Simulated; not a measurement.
**Al2Ru: what symmetry allows forces and stress to be**

```
Al Ru
1.0
    -1.61026    1.55889    4.23836
     1.61026   -1.55889    4.23836
     1.54784    1.49648   -4.23836
Al Ru
2 1
Direct
  0.65485 0.65485 0.00000
  0.34515 0.34515 0.00000
  0.00000 0.00000 0.00000
```

Theory: DFT PBEsol, scalar-relativistic, plane waves, PAW.

Plane waves to 420 eV, a k mesh through Γ of 16×16×16 on the computed 3-atom cell and Gaussian smearing (0.10 eV); no spin polarisation.

This distorted cell has space group C2/m, with 4 operations.

Without a calculation: in which directions can each atom feel a force?

A force must be left unchanged by every operation that keeps its atom in place, so it lies in the space that those operations leave fixed. Atoms that the group maps onto each other feel forces of one size.
```json
{"atom": "Al1", "site symmetry": "2", "operations at the site": "2", "equivalent to atom": "1", "allowed force (Cartesian)": "along (0.00, 0.00, 1.00)"}
{"atom": "Al2", "site symmetry": "2", "operations at the site": "2", "equivalent to atom": "1", "allowed force (Cartesian)": "along (0.00, 0.00, 1.00)"}
{"atom": "Ru3", "site symmetry": "2/m", "operations at the site": "4", "equivalent to atom": "3", "allowed force (Cartesian)": "none"}
```

That leaves 1 independent force component of 9. A relaxation in this cell that keeps the symmetry moves the atoms in these directions alone.

And the stress tensor?

It must be invariant under the point group, which leaves 4 independent components: yz, xz vanish.

Do the computed values obey this?

Yes. Forces (eV/Å):
```
Al1  0.000  0.000  0.640
Al2  0.000  0.000 -0.640
Ru3  0.000  0.000  0.000
```

Stress (GPa, compression positive, xx yy zz yz xz xy): -1.34 4.98 2.89 0.00 0.00 5.59. The program imposes the same operations on density, forces and stress, so this confirms the analysis and is no independent test of the calculation.

Cost: the PBEsol single point behind this (3 atoms in its input) took 16 s of wall time on one thread (processor not recorded). Launch command: `dft run input.yaml --threads 1 --pin off --max-ram 1331MiB --backend cpu --events-out ev --progress --plain --runs-dir out`. The program was a development build.
